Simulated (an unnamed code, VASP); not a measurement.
# Two plane-wave programs on Mn

```
Mn
1.0
     2.62190    0.00000    0.00000
    -1.31095    2.27063    0.00000
     0.00000    0.00000    3.61277
Mn
2
Direct
  0.66667 0.33333 0.75000
  0.33333 0.66667 0.25000
```

Alike in both runs: task single point; functional PBE; k mesh 24 × 24 × 14; occupations gaussian, width 0.15 eV; no spin polarisation.

```csv
,VASP,unnamed code
version,VASP 6.6.1,unnamed code
potentials or method,"VASP PAW PBE potentials, release 64 (Mn_pv)","scalar-relativistic, plane waves, PAW"
plane-wave cutoff (eV),520,420
valence electrons in the cell,26,30
```

```tsv
	VASP	unnamed code	unnamed code less VASP
gap on the k mesh at the Fermi level (eV)	none	none	-
pressure (GPa)	4.0	4.0	+0.04
largest component of the traceless stress (GPa)	23.70	24.08	+0.385
```

A gap of «none» marks a metal or a gap that the smearing closes. The two sets of potentials don't hold the same shells in valence.

Caveats: the run has no spin polarisation. Spin polarisation is off, so any magnetic state and its effect on volume and gap are missing.
